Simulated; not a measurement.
Crystal: Ti.

```
Ti
1.0
    -1.64100    1.64100    1.64100
     1.64100   -1.64100    1.64100
     1.64100    1.64100   -1.64100
Ti
1
Direct
  0.00000 0.00000 0.00000
```

This isn't the form of Ti at room conditions, which is hcp.

A run of the program on this cell left the log below. Logs are shortened: lines on timing, memory, paths and dates and some standing lists are left out, and cuts for length are marked.

```text
Warning: RAYON_NUM_THREADS=2 ignored (pool sized by the plan → 2); use --threads N
Engine: dft, x86_64-unknown-linux-gnu
Pseudopotentials: kind: paw
Pseudopotential: Ti, paw, valence charge 12, recommended cutoff 420 eV (normal), Ti.paw
Functional definition: PBEsol
  exchange = pbesol_x
  correlation = pbesol_c
Crystal: 1 atoms, lattice volume = 17.676 Å³
Basis set: ecut = 420 eV, 369 PW (Γ), exchange–correlation on 40×40×40 points (8 copies of the dense FFT grid, shifted against one another)
Bands: 10, of which v1, the nominal top of the filled ones, is band 6 counted from 1 (5 counted from 0)
Symmetry: 48 space group operations
Space group: Im-3m (ITA 229), of the structure as read, at distance tolerance 2.6e-5 Å
k-points: 56 of 1331
Non-local potential: Ti, projectors of the file, l = 0: 3, l = 1: 2, l = 2: 3, l = 3: 1
PAW form: soft (Blöchl's): semilocal exchange-correlation on the pseudo side does not see the compensation charge
PAW frozen core: Ti, regenerated for the run's functional, and the local potential with it (the file was generated under x = pbe(κ = 0.804, μ = 0.2195149727645171), c = pbe(β = 0.06672455060314922))
PAW one-centre angular grid: Ti, 590 points (default); XC on 64 Gauss nodes
Initial density: superposition of atomic densities (neutral atoms: chi_scale 0, normalization atom), corrected by the library's trained network
Initial wavefunctions: pseudopotential atomic-orbital guess
Functional: x = pbesol(κ = 0.804, μ = 0.12345679012345678), c = pbesol(β = 0.046)
SCF iter   1: F=—  HF=-2473.776477 eV  |F-HF|=—  |Δ(HF+E_count)|=         —  Δρ=4.69e-3  dr2=2.11e-3  ethr=1.77e-3  ⟨swp⟩=4.4  Hψ=2958  notcnv=0
preconditioner: auto → none  [metal: Δε(μ)=0.006 eV  Ē_g=4.086 eV  σ=0.050 eV  W_gap=0.03  n_scr=0 (ndim 8)  ℏωp=17.7 eV  f_vac=0.000  D(μ)=2.92/eV (n_scr^D=54)]
SCF iter   2: F=—  HF=-2473.775670 eV  |F-HF|=—  |Δ(HF+E_count)|=   8.07e-4  Δρ=1.49e-3  dr2=3.66e-4  ethr=1.76e-5  ⟨swp⟩=3.0  Hψ=1546  notcnv=0
SCF iter   3: F=—  HF=-2473.775611 eV  |F-HF|=—  |Δ(HF+E_count)|=   5.95e-5  Δρ=8.20e-4  dr2=5.30e-5  ethr=3.05e-6  ⟨swp⟩=2.0  Hψ=685  notcnv=0
SCF iter   4: F=—  HF=-2473.775615 eV  |F-HF|=—  |Δ(HF+E_count)|=   4.71e-6  Δρ=2.06e-4  dr2=3.31e-6  ethr=4.41e-7  ⟨swp⟩=1.0  Hψ=560  notcnv=0
iter 5 did not close the SCF: its close was put off for the readings that it lacked (scf_convergence_deferred on its scf_iter line)
SCF iter   5: F=-2473.775616 eV  HF=-2473.775616 eV  |F-HF|=6.62e-10  |Δ(HF+E_count)|=   1.47e-7  Δρ=2.27e-5  dr2=3.95e-8  ethr=2.76e-8  ⟨swp⟩=1.0  Hψ=560  notcnv=0
[... 50 lines left out ...]
SCF converged after 5 iterations
Free energy (F): -2473.678625 eV
Harris-Foulkes:  -2473.678625 eV  (|F-HF|=4.55e-13)
Internal energy: -2473.665159 eV  (E = F + TS)
E sigma→0 (E₀):  -2473.671892 eV
Entropy (-TS):   -0.013465 eV (-13.465 meV/atom)
Fermi energy:    16.180337 eV
--- Per-component energies (eV) ---
  E_band       = -115.711612
  E_kinetic    = 278.081119
  E_local      = -708.333133  (includes V_loc(G=0)·N_el)
  E_nonlocal   = 10.459987
  E_hartree    = 300.126659
  E_xc         = -98.341390
  E_vxc        = -123.706263  (∫ρ·V_xc dr)
  E_paw        = -1023.676287  (= ΣΔE_a)
  E_vpaw       = -172.466724  (= ΣTr[D̂ρ^β])
  E_aug_tail   = 0.000109  (compensation charges beyond the density's cutoff)
  E_ewald      = -1232.121608
  E_core_change = 0.139384  (= ΣΔE_core)
  E_smearing   = -0.013465  (= −TS)
  E_closure    = 0.000000  (closes the sum)
  Σ components = -2473.678625   (vs F -2473.678625, Δ=0.00e0)
--- Forces (eV/Å), atoms counted from 1 ---
  atom   1  Ti     0.00000000    -0.00000000     0.00000000
  max |Σ_I F_I| component: 9.86e-32 eV/Å
--- Stress (GPa, compression-positive) ---
       19.996024       0.000000      -0.000000
       -0.000000      19.996024       0.000000
        0.000000       0.000000      19.996024
  P = ⅓ Tr σ = 19.9960 GPa (199.960 kbar)
--- Band table (eV; the first three rows and the last of 56) ---
  k-point 0: bands = ["-39.7011", "-15.3633", "-15.3633", "-15.3633", "9.9830", "17.3504", "17.3504", "17.3504", "19.5889", "19.5889"]
  k-point 1: bands = ["-39.6788", "-15.4683", "-15.3941", "-15.3644", "10.3195", "17.1816", "17.2953", "17.6162", "19.3959", "19.5989"]
  k-point 2: bands = ["-39.6185", "-15.7442", "-15.4758", "-15.3674", "11.2356", "16.7563", "17.0135", "18.3723", "19.1700", "19.6473"]
  k-point 55: bands = ["-39.2294", "-16.1962", "-16.1752", "-16.1752", "13.4496", "13.4651", "20.8346", "20.8346", "21.0886", "25.7067"]
--- Relaxed structure (4 steps of the walk, 4 accepted, 1 SCFs on fresh bases) ---
  F+E_penalty+E_count = -2473.67862475 eV   max|allowed force component| = 0.000e0 eV/Å   (the final SCF, on the basis selected at the relaxed cell)
  cell:  # Å, volume = 14.3579 Å³
    - [-1.5311249808423903, 1.5311249808423903, 1.5311249808423903]
    - [1.5311249808423903, -1.5311249808423903, 1.5311249808423903]
    - [1.5311249808423903, 1.5311249808423903, -1.5311249808423903]
  atoms:
    - { symbol: Ti, position: [0.0, 0.0, 0.0] }
```

**Question.** What input gives this log?

**Answer.** Relaxation of cell and atoms with PBEsol, no spin polarisation. The files as run (others can give the same):

input.yaml
```yaml
crystal:
  lattice:
    - [-1.641, 1.641, 1.641]
    - [1.641, -1.641, 1.641]
    - [1.641, 1.641, -1.641]
  atoms:
    - { symbol: Ti, position: [0.0, 0.0, 0.0] }
hamiltonian:
  xc: pbesol
  pseudopotentials: { kind: paw }
kpoints:
  mp_grid: { grid: [11, 11, 11] }
scf:
  occupations: { method: fermi_dirac, width: 0.05 }
output:
  forces: true
  stress: true
  eigenvalues: true
relax:
  f_tol: 0.01
  max_steps: 40
  cell: { stress_tol: 0.05, p_target: 20.0 }
```

Potentials or basis: built-in PAW.
Launch:
```sh
$ dft run input.yaml --threads 2 --pin off --max-ram 5632MiB --backend cpu --events-out ev --progress --plain --runs-dir out
```

Caveat: the volume moved by over 15 %; the plane-wave basis is chosen anew once the cell has moved, so the energies of steps on either side of that aren't comparable; the PAW data sets come from PBE, with cores solved anew for the run's functional, which leaves a small shift of forces and pressure.

Timing: the PBEsol cell relaxation behind this needed 2 s on 2 threads of Intel Xeon Platinum 8488C (Sapphire Rapids), with a peak memory of 0.34 GiB. The host was shared, so the time is rough. The program was a development build.
